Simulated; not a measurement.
**Structure relaxation of MgAl₂S₄**

Computed with an electronic-structure code, DFT PBE, scalar-relativistic, plane waves, PAW.

The start is a database structure of MgAl₂S₄, space group R-3m (No. 166).

Input of the last, converged step (default PAW datasets):

```yaml
crystal:
  lattice:
    - [1.8576159299, 1.0724950572, 12.9611386136]
    - [-1.8576159299, 1.0724950572, 12.9611386136]
    - [0.0, -2.1449901144, 12.9611386136]
  atoms:
    - { symbol: Mg, position: [0.0, 0.0, 0.0] }
    - { symbol: Al, position: [0.241996, 0.241996, 0.241996] }
    - { symbol: Al, position: [0.758004, 0.758004, 0.758004] }
    - { symbol: S, position: [0.116224, 0.116224, 0.116224] }
    - { symbol: S, position: [0.883776, 0.883776, 0.883776] }
    - { symbol: S, position: [0.297813, 0.297813, 0.297813] }
    - { symbol: S, position: [0.702187, 0.702187, 0.702187] }
basis:
  ecutwfc: 420
kpoints:
  mp_grid: { grid: [12, 12, 12] }
hamiltonian:
  xc: pbe
scf:
  occupations: { method: gaussian, width: 0.02 }
output:
  forces: true
  stress: true
  eigenvalues: true
relax:
  adjacent_minimum: "off"
  f_tol: 0.01
  max_steps: 80
  cell: { stress_tol: 0.05 }
```

Launched as:

```bash
dft run input.yaml --threads 1 --pin off --max-ram 2560MiB --backend cpu --events-out ev --progress --plain --runs-dir out
```

Time: 4 min on 1 thread of Arm Neoverse V2, with other jobs on the host, peak memory 0.82 GiB.

The program printed at the end:

```
SCF converged after 5 iterations
Free energy (F): -6615.280214 eV
Harris-Foulkes:  -6615.280214 eV  (|F-HF|=2.41e-10)
Internal energy: -6615.280214 eV  (E = F + TS)
E sigma→0 (E₀):  -6615.280214 eV
Fermi energy:    5.124968 eV
--- Per-component energies (eV) ---
  E_band       = -401.520675
  E_kinetic    = 552.886885
  E_local      = -3748.069333  (includes V_loc(G=0)·N_el)
  E_nonlocal   = 228.325939
  E_hartree    = 1534.098007
  E_xc         = -498.860008
  E_vxc        = -447.536443  (∫ρ·V_xc dr)
  E_paw        = -3628.493428  (= ΣΔE_a)
  E_vpaw       = -55.323605  (= ΣTr[D̂ρ^β])
  E_aug_tail   = 0.000003  (compensation charges beyond the density's cutoff)
  E_ewald      = -1055.168278
  E_smearing   =  0.000000  (= −TS)
  E_closure    = 0.000000  (closes the sum)
  Σ components = -6615.280214   (vs F -6615.280214, Δ=0.00e0)
--- Forces (eV/Å), atoms counted from 1 ---
  atom   1  Mg     0.00000000     0.00000000     0.00000000
  atom   2  Al     0.00000000     0.00000000    -0.00008628
  atom   3  Al     0.00000000     0.00000000     0.00008628
  atom   4  S      0.00000000     0.00000000    -0.00049132
  atom   5  S      0.00000000     0.00000000     0.00049132
  atom   6  S      0.00000000     0.00000000    -0.00034434
  atom   7  S      0.00000000     0.00000000     0.00034434
  max |Σ_I F_I| component: 1.08e-19 eV/Å
--- Stress (GPa, compression-positive) ---
       -0.003525       0.000000       0.000000
        0.000000      -0.003525       0.000000
        0.000000       0.000000       0.006050
  P = ⅓ Tr σ = -0.0003 GPa (-0.003 kbar)
--- Relaxed structure (5 steps of the walk, 5 accepted, 1 SCFs on fresh bases) ---
  F+E_penalty+E_count = -6615.28021426 eV   max|allowed force component| = 4.913e-4 eV/Å   (the final SCF, on the basis selected at the relaxed cell)
  cell:  # Å, volume = 157.9655 Å³
    - [1.858391, 1.072942, 13.203759]
    - [-1.858391, 1.072942, 13.203759]
    - [0.000000, -2.145885, 13.203759]
  atoms:
    - { symbol: Mg, position: [0.000000, 0.000000, 0.000000] }
    - { symbol: Al, position: [0.243655, 0.243655, 0.243655] }
    - { symbol: Al, position: [0.756345, 0.756345, 0.756345] }
    - { symbol: S, position: [0.114116, 0.114116, 0.114116] }
    - { symbol: S, position: [0.885884, 0.885884, 0.885884] }
    - { symbol: S, position: [0.298489, 0.298489, 0.298489] }
    - { symbol: S, position: [0.701511, 0.701511, 0.701511] }
```

Absolute energies hang on the potentials; compare differences alone.

The result has space group R-3m (No. 166). Mg is coordinated by 6 S at 2.55 Å; Al has 1 S at 2.17 Å and 3 S at 2.35 Å; around S on Wyckoff site c (2 atoms of the primitive cell) lie 3 Al at 2.35 Å; S on Wyckoff site c (2 atoms of the primitive cell) has 1 Al at 2.17 Å and 3 Mg at 2.55 Å.

Against the elements it lies at -1.176 eV/atom. The zero of energy is the elements' standard structures at the same level; no fitted shifts are applied.

No dispersion correction is applied, so the spacing between layers, chains or molecules is poorly fixed, and with it the volume and density.

A structure relaxed within its symmetry needn't be a true minimum.